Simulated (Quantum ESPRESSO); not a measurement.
# CdO (Monteponite) (Fm-3m) in Quantum ESPRESSO: notebook

One crystal, CdO (Monteponite), is run at these levels: PBE, PBEsol, LDA; tasks: phonons.

Everything below comes from runs of Quantum ESPRESSO 7.5. Logs are shortened: lines on timing, memory, paths and dates and some standing lists are left out, and cuts for length are marked.

## 1. The crystal as given

Symmetry: Fm-3m, No. 225, cubic system. Conventional cell: a = 4.699 Å, b = 4.699 Å, c = 4.699 Å, α = 90.00°, β = 90.00°, γ = 90.00°. Around Cd (site symmetry m-3m) lie 6 O at 2.35 Å. O (site symmetry m-3m) is surrounded by 6 Cd at 2.35 Å.

## 2. Phonons, PBE

The input, pw.in:

```
&CONTROL
  calculation = 'scf'
  prefix = 'pwscf'
  outdir = './tmp'
  pseudo_dir = './pseudo'
  tprnfor = .true.
  tstress = .true.
  disk_io = 'low'
/
&SYSTEM
  ibrav = 0
  nat = 2
  ntyp = 2
  ecutwfc = 70
  nbnd = 20
  occupations = 'smearing'
  smearing = 'mv'
  degauss = 0.01999163
/
&ELECTRONS
  conv_thr = 4d-10
  electron_maxstep = 120
  mixing_beta = 0.5
/
ATOMIC_SPECIES
Cd   112.4140 Cd_ONCV_PBE-1.2.upf
O     15.9990 O_ONCV_PBE-1.2.upf
CELL_PARAMETERS angstrom
   0.0000000000    2.3495000000    2.3495000000
   2.3495000000    0.0000000000    2.3495000000
   2.3495000000    2.3495000000    0.0000000000
ATOMIC_POSITIONS crystal
Cd     0.0000000000    0.0000000000    0.0000000000
O      0.5000000000    0.5000000000    0.5000000000
K_POINTS automatic
10 10 10 0 0 0
```

The input, relax.in:

```
&CONTROL
  calculation = 'vc-relax'
  prefix = 'pwscf'
  outdir = './tmp'
  pseudo_dir = './pseudo'
  tprnfor = .true.
  tstress = .true.
  disk_io = 'low'
  nstep = 40
  forc_conv_thr = 0.0001
  etot_conv_thr = 1d-06
/
&SYSTEM
  ibrav = 0
  nat = 2
  ntyp = 2
  ecutwfc = 70
  nbnd = 20
  occupations = 'smearing'
  smearing = 'mv'
  degauss = 0.01999163
/
&ELECTRONS
  conv_thr = 4d-10
  electron_maxstep = 120
  mixing_beta = 0.5
/
&IONS
  ion_dynamics = 'bfgs'
/
&CELL
  cell_dynamics = 'bfgs'
  press = 0
  press_conv_thr = 0.2
/
ATOMIC_SPECIES
Cd   112.4140 Cd_ONCV_PBE-1.2.upf
O     15.9990 O_ONCV_PBE-1.2.upf
CELL_PARAMETERS angstrom
   0.0000000000    2.3495000000    2.3495000000
   2.3495000000    0.0000000000    2.3495000000
   2.3495000000    2.3495000000    0.0000000000
ATOMIC_POSITIONS crystal
Cd     0.0000000000    0.0000000000    0.0000000000
O      0.5000000000    0.5000000000    0.5000000000
K_POINTS automatic
10 10 10 0 0 0
```

The input, scf2.in:

```
&CONTROL
  calculation = 'scf'
  prefix = 'pwscf'
  outdir = './tmp'
  pseudo_dir = './pseudo'
  tprnfor = .true.
  tstress = .true.
  disk_io = 'low'
/
&SYSTEM
  ibrav = 0
  nat = 2
  ntyp = 2
  ecutwfc = 70
  nbnd = 20
  occupations = 'smearing'
  smearing = 'mv'
  degauss = 0.01999163
/
&ELECTRONS
  conv_thr = 1d-13
  electron_maxstep = 120
  mixing_beta = 0.5
  startingpot = 'file'
  startingwfc = 'file'
/
ATOMIC_SPECIES
Cd   112.4140 Cd_ONCV_PBE-1.2.upf
O     15.9990 O_ONCV_PBE-1.2.upf
CELL_PARAMETERS angstrom
   0.0000000000    2.3653132111    2.3653132111
   2.3653132111    0.0000000000    2.3653132111
   2.3653132111    2.3653132111    0.0000000000
ATOMIC_POSITIONS crystal
Cd     0.0000000000    0.0000000000    0.0000000000
O      0.5000000000    0.5000000000    0.5000000000
K_POINTS automatic
10 10 10 0 0 0
```

The input, ph.in:

```
phonons of CdO
&INPUTPH
  prefix = 'pwscf'
  outdir = './tmp'
  tr2_ph = 1d-16
  fildyn = 'dyn'
  niter_ph = 60
  alpha_mix(1) = 0.4
/
0.0000000000 0.0000000000 0.0000000000
```

The input, dynmat.in:

```
&INPUT
  fildyn = 'dyn'
  asr = 'crystal'
  filout = 'dynmat.disp'
  fileig = 'dynmat.eig'
/
```

Potentials or basis: SG15 PBE 1.2.

Started as:

```bash
OMP_NUM_THREADS=1 pw.x -in pw.in > pw.out
OMP_NUM_THREADS=1 pw.x -in relax.in > relax.out
OMP_NUM_THREADS=1 pw.x -in scf2.in > scf2.out
OMP_NUM_THREADS=1 ph.x -in ph.in > ph.out
OMP_NUM_THREADS=1 dynmat.x -in dynmat.in > dynmat.out
```

pw.out:

```text
This program is part of the open-source Quantum ESPRESSO suite
     for quantum simulation of materials; please cite
[... 9 lines left out ...]
     --------------------
     sticks:   dense  smooth     PW     G-vecs:    dense   smooth      PW
     Sum         757     757    241                13803    13803    2421

     Using Slab Decomposition

     bravais-lattice index     =            0
     lattice parameter (alat)  =       6.2790  a.u.
     unit-cell volume          =     175.0463 (a.u.)^3
     number of atoms/cell      =            2
     number of atomic types    =            2
     number of electrons       =        26.00
     number of Kohn-Sham states=           20
     kinetic-energy cutoff     =      70.0000  Ry
     charge density cutoff     =     280.0000  Ry
     scf convergence threshold =      4.0E-10
     mixing beta               =       0.5000
     number of iterations used =            8  plain     mixing
     Exchange-correlation= PBE
                           (   1   4   3   4   0   0   0)

     celldm(1)=   6.278983  celldm(2)=   0.000000  celldm(3)=   0.000000
     celldm(4)=   0.000000  celldm(5)=   0.000000  celldm(6)=   0.000000

     crystal axes: (cart. coord. in units of alat)
               a(1) = (   0.000000   0.707107   0.707107 )
               a(2) = (   0.707107   0.000000   0.707107 )
               a(3) = (   0.707107   0.707107   0.000000 )

     reciprocal axes: (cart. coord. in units 2 pi/alat)
               b(1) = ( -0.707107  0.707107  0.707107 )
               b(2) = (  0.707107 -0.707107  0.707107 )
               b(3) = (  0.707107  0.707107 -0.707107 )

     PseudoPot. # 1 for Cd read from file:
     Cd_ONCV_PBE-1.2.upf
     Pseudo is Norm-conserving, Zval = 20.0
     Generated using ONCVPSP code by D. R. Hamann
     Using radial grid of  602 points,  6 beta functions with:
                l(1) =   0
                l(2) =   0
                l(3) =   1
                l(4) =   1
                l(5) =   2
                l(6) =   2

     PseudoPot. # 2 for O  read from file:
     O_ONCV_PBE-1.2.upf
     Pseudo is Norm-conserving, Zval =  6.0
     Generated using ONCVPSP code by D. R. Hamann
     Using radial grid of  602 points,  4 beta functions with:
                l(1) =   0
                l(2) =   0
                l(3) =   1
                l(4) =   1

     atomic species   valence    mass     pseudopotential
     Cd               20.00   112.41400     Cd( 1.00)
     O                 6.00    15.99900     O ( 1.00)

     48 Sym. Ops., with inversion, found

   Cartesian axes

     site n.     atom                  positions (alat units)
         1        Cd     tau(   1) = (   0.0000000   0.0000000   0.0000000  )
         2        O      tau(   2) = (   0.7071068   0.7071068   0.7071068  )

     number of k points=    47  Marzari-Vanderbilt smearing, width (Ry)=  0.0200
                       cart. coord. in units 2pi/alat
        k(    1) = (   0.0000000   0.0000000   0.0000000), wk =   0.0020000
        k(    2) = (   0.0707107   0.0707107  -0.0707107), wk =   0.0160000
        k(    3) = (   0.1414214   0.1414214  -0.1414214), wk =   0.0160000
        k(    4) = (   0.2121320   0.2121320  -0.2121320), wk =   0.0160000
        k(    5) = (   0.2828427   0.2828427  -0.2828427), wk =   0.0160000
        k(    6) = (  -0.3535534  -0.3535534   0.3535534), wk =   0.0080000
[... 39 lines left out ...]
        k(   46) = (  -0.0707107  -0.3535534   0.6363961), wk =   0.0480000
        k(   47) = (  -0.7071068   0.2828427   0.0000000), wk =   0.0240000

     Dense  grid:    13803 G-vectors     FFT dimensions: (  36,  36,  36)

     Initial potential from superposition of free atoms

     starting charge      25.9646, renormalised to      26.0000
     Starting wfcs are random

     Self-consistent Calculation

     iteration #  1     ecut=    70.00 Ry     beta= 0.50
     Davidson diagonalization with overlap
     ethr =  1.00E-02,  avg # of iterations =  8.4

     WARNING: integrated charge=    26.00005651, expected=    26.00000000

     total energy              =    -342.63559520 Ry
     estimated scf accuracy    <       0.48237397 Ry

     iteration #  2     ecut=    70.00 Ry     beta= 0.50
     Davidson diagonalization with overlap
     ethr =  1.86E-03,  avg # of iterations =  2.0

     WARNING: integrated charge=    26.00003977, expected=    26.00000000

     total energy              =    -342.77753582 Ry
     estimated scf accuracy    <       0.23399032 Ry

     iteration #  3     ecut=    70.00 Ry     beta= 0.50
     Davidson diagonalization with overlap
     ethr =  9.00E-04,  avg # of iterations =  1.9

     WARNING: integrated charge=    26.00811799, expected=    26.00000000

     total energy              =    -342.81092839 Ry
     estimated scf accuracy    <       0.00420403 Ry

     iteration #  4     ecut=    70.00 Ry     beta= 0.50
     Davidson diagonalization with overlap
     ethr =  1.62E-05,  avg # of iterations =  3.8
     Minimization algorithm failed to find Fermi energy: reverting to bisection
     Possible cause: smearing is larger than the electronic band-gap.

     WARNING: integrated charge=    26.00524543, expected=    26.00000000

     total energy              =    -342.81962994 Ry
     estimated scf accuracy    <       0.00049408 Ry

     iteration #  5     ecut=    70.00 Ry     beta= 0.50
     Davidson diagonalization with overlap
     ethr =  1.90E-06,  avg # of iterations =  2.6

     WARNING: integrated charge=    25.99931202, expected=    26.00000000

     total energy              =    -342.81963503 Ry
     estimated scf accuracy    <       0.00006283 Ry

     iteration #  6     ecut=    70.00 Ry     beta= 0.50
     Davidson diagonalization with overlap
     ethr =  2.42E-07,  avg # of iterations =  2.0
     Minimization algorithm failed to find Fermi energy: reverting to bisection
     Possible cause: smearing is larger than the electronic band-gap.

     WARNING: integrated charge=    25.99979680, expected=    26.00000000

     total energy              =    -342.81965108 Ry
     estimated scf accuracy    <       0.00005072 Ry

     iteration #  7     ecut=    70.00 Ry     beta= 0.50
     Davidson diagonalization with overlap
     ethr =  1.95E-07,  avg # of iterations =  1.0
     Minimization algorithm failed to find Fermi energy: reverting to bisection
     Possible cause: smearing is larger than the electronic band-gap.

     WARNING: integrated charge=    25.99993303, expected=    26.00000000

     total energy              =    -342.81965179 Ry
     estimated scf accuracy    <       0.00000518 Ry

     iteration #  8     ecut=    70.00 Ry     beta= 0.50
     Davidson diagonalization with overlap
     ethr =  1.99E-08,  avg # of iterations =  2.0

     WARNING: integrated charge=    25.99997676, expected=    26.00000000

     total energy              =    -342.81965273 Ry
     estimated scf accuracy    <       0.00000003 Ry

     iteration #  9     ecut=    70.00 Ry     beta= 0.50
     Davidson diagonalization with overlap
     ethr =  9.99E-11,  avg # of iterations =  2.0

     total energy              =    -342.81965273 Ry
     estimated scf accuracy    <          3.7E-09 Ry

     iteration # 10     ecut=    70.00 Ry     beta= 0.50
     Davidson diagonalization with overlap
     ethr =  1.44E-11,  avg # of iterations =  2.0

     End of self-consistent calculation

          k = 0.0000 0.0000 0.0000 (  1759 PWs)   bands (ev):

   -86.3142 -47.3666 -47.3666 -47.3666  -3.0701   7.4859   7.4859   7.4859
     7.8047   7.8047  12.9156  12.9156  12.9156  13.8633  29.0109  31.3166
    31.3166  31.3166  32.4639  32.4639

          k = 0.0707 0.0707-0.0707 (  1750 PWs)   bands (ev):

   -86.3141 -47.3682 -47.3668 -47.3668  -3.0012   7.4466   7.5032   7.5032
     7.7380   7.7380  12.0453  13.0523  13.0523  14.8798  27.8536  30.4696
    30.4696  30.6228  32.7444  32.7444

          k = 0.1414 0.1414-0.1414 (  1754 PWs)   bands (ev):

   -86.3139 -47.3723 -47.3675 -47.3675  -2.8147   7.2985   7.4005   7.4005
     7.7324   7.7324  11.1270  13.3956  13.3956  16.2508  25.5825  28.9354
    28.9354  30.6863  33.3590  33.3590

          k = 0.2121 0.2121-0.2121 (  1724 PWs)   bands (ev):
[... 149 lines left out ...]
          k =-0.0707-0.6364 0.6364 (  1723 PWs)   bands (ev):

   -86.3129 -47.3813 -47.3736 -47.3728  -2.4154   7.0633   7.9265   7.9863
     8.1439   8.2885  10.2935  11.9009  12.2045  18.5403  22.8062  24.8710
    27.5224  28.2180  37.6673  38.2535

          k = 0.0000-0.5657 0.5657 (  1728 PWs)   bands (ev):

   -86.3129 -47.3804 -47.3755 -47.3723  -2.3639   7.0783   7.6740   7.7984
     8.1100   8.2824  10.6001  11.5331  12.6828  19.2370  22.8628  23.5737
    27.3309  29.2913  36.6292  38.2739

          k =-0.7071 0.0000 0.0000 (  1724 PWs)   bands (ev):

   -86.3129 -47.3821 -47.3732 -47.3732  -2.4291   7.0341   8.0682   8.1678
     8.1678   8.5007   9.9571  11.9566  11.9566  18.1755  22.8085  25.5022
    27.6080  27.6080  37.3809  39.3882

          k = 0.2828 0.1414 0.0000 (  1742 PWs)   bands (ev):

   -86.3137 -47.3738 -47.3696 -47.3681  -2.6962   7.1677   7.3146   7.4575
     7.6649   7.9361  11.1635  12.6953  13.5000  17.3426  25.6640  25.7762
    28.4791  30.1975  34.3730  35.7700

          k = 0.3536 0.2121-0.0707 (  1725 PWs)   bands (ev):

   -86.3134 -47.3774 -47.3710 -47.3689  -2.5101   7.0146   7.2016   7.3114
     7.7852   8.0361  10.8209  12.7155  13.8017  18.4346  23.5893  25.1070
    27.5095  31.1739  34.9231  35.8231

          k =-0.2828-0.4243 0.5657 (  1743 PWs)   bands (ev):

   -86.3132 -47.3805 -47.3718 -47.3697  -2.3542   6.8842   7.0893   7.2131
     7.9189   8.0708  10.5960  12.9531  13.8797  19.4450  21.9876  24.7356
    26.7577  32.2877  34.7013  35.6248

          k =-0.2121-0.3536 0.4950 (  1738 PWs)   bands (ev):
[... 41 lines left out ...]
          k =-0.0707-0.4950 0.6364 (  1727 PWs)   bands (ev):

   -86.3129 -47.3800 -47.3752 -47.3725  -2.3574   7.1292   7.5318   7.6645
     8.1244   8.2769  10.6946  11.7243  12.5942  19.5180  22.7412  23.7409
    26.4814  30.2193  35.7579  38.5280

          k = 0.0000-0.4243 0.5657 (  1733 PWs)   bands (ev):

   -86.3130 -47.3782 -47.3775 -47.3718  -2.3204   7.0954   7.3784   7.4969
     8.0802   8.2222  11.1933  11.2541  13.0696  20.3233  22.3899  23.0387
    26.4028  31.4263  34.3332  38.9653

          k =-0.7071 0.1414 0.0000 (  1720 PWs)   bands (ev):

   -86.3129 -47.3812 -47.3740 -47.3732  -2.3938   7.0809   7.8131   7.9262
     8.1679   8.4298  10.3066  11.8595  12.1403  18.7666  22.8345  24.5447
    26.8362  29.0584  37.2772  37.9083

          k =-0.1414-0.4243 0.7071 (  1721 PWs)   bands (ev):

   -86.3130 -47.3792 -47.3755 -47.3720  -2.3401   7.2465   7.2487   7.4274
     8.0711   8.2238  10.9317  11.7227  12.9533  20.0981  22.4472  23.5786
    26.0692  31.6192  34.2321  39.1261

          k =-0.0707-0.3536 0.6364 (  1724 PWs)   bands (ev):

   -86.3129 -47.3785 -47.3768 -47.3725  -2.3206   7.1989   7.3531   7.4028
     8.1220   8.2803  11.0241  11.5564  12.7513  20.4088  22.4792  23.3487
    25.6322  32.7155  33.0552  39.4281

          k =-0.7071 0.2828 0.0000 (  1740 PWs)   bands (ev):

   -86.3129 -47.3790 -47.3762 -47.3732  -2.3358   7.2381   7.3917   7.5314
     8.1680   8.3981  10.9641  11.5323  12.3553  19.9998  23.0008  23.5228
    25.3567  31.5276  34.3165  39.1037

     the Fermi energy is    14.3094 ev

!    total energy              =    -342.81965273 Ry
     estimated scf accuracy    <          5.9E-11 Ry
     smearing contrib. (-TS)   =       0.00157012 Ry
     internal energy E=F+TS    =    -342.82122285 Ry

     The total energy is F=E-TS. E is the sum of the following terms:
     one-electron contribution =    -129.24761264 Ry
     hartree contribution      =      75.84304625 Ry
     xc contribution           =     -34.84674650 Ry
     ewald contribution        =    -254.56990995 Ry

     convergence has been achieved in  10 iterations

     Forces acting on atoms (cartesian axes, Ry/au):

     atom    1 type  1   force =    -0.00000000   -0.00000000    0.00000000
     atom    2 type  2   force =    -0.00000000   -0.00000000    0.00000000

     Total force =     0.000000     Total SCF correction =     0.000000

     Computing stress (Cartesian axis) and pressure

          total   stress  (Ry/bohr**3)                   (kbar)     P=       33.34
   0.00022661  -0.00000000  -0.00000000           33.34       -0.00       -0.00
  -0.00000000   0.00022661   0.00000000           -0.00       33.34        0.00
  -0.00000000   0.00000000   0.00022661           -0.00        0.00       33.34

=------------------------------------------------------------------------------=
   JOB DONE.
=------------------------------------------------------------------------------=
```

Run time: 9.8 min. Hardware: 1 thread of Arm Neoverse V1, shared host; peak memory 0.06 GiB.

Results:

```yaml
Free_energy: -4664.3133 eV
Band_gap_on_the_k_mesh: none (metal or under the smearing width)
Highest_phonon_frequency_at_Γ: 294 cm⁻¹
```

Levels at points of the mesh, in eV from the Fermi level:
```
             k point  band 9  band 10  band 11  band 12  band 13  band 14  band 15  band 16  band 17  band 18
  (0.00, 0.00, 0.00)   -6.48    -6.48    -1.32    -1.32    -1.32    -0.49    14.68    16.87    16.87    16.87
 (0.00, 0.00, -0.50)   -6.26    -6.26    -3.83    -0.07    -0.07     4.41     7.13    11.80    11.80    17.51
(0.00, -0.50, -0.50)   -6.14    -5.83    -4.21    -2.25    -2.25     3.78     8.41    11.12    13.13    13.13
```

Phonon frequencies in cm⁻¹ (negative: imaginary):
| q point | frequencies |
| --- | --- |
| (0.000, 0.000, 0.000) | 49 49 49 294 294 294 |

Optical modes at Γ, degenerate ones joined:
```csv
cm⁻¹,components,symmetry,active in
264,3,T1u,IR
```

Caveat: the cutoff is too short for stress, so the log's stress isn't used; before the sum rule the acoustic modes lie tens of cm⁻¹ from zero, a sign that the density grid also shifts the optical modes; this crystal is a semiconductor, whose small gap the functional closes, so the metal is an error of the method.

[end of part 1 of 2]
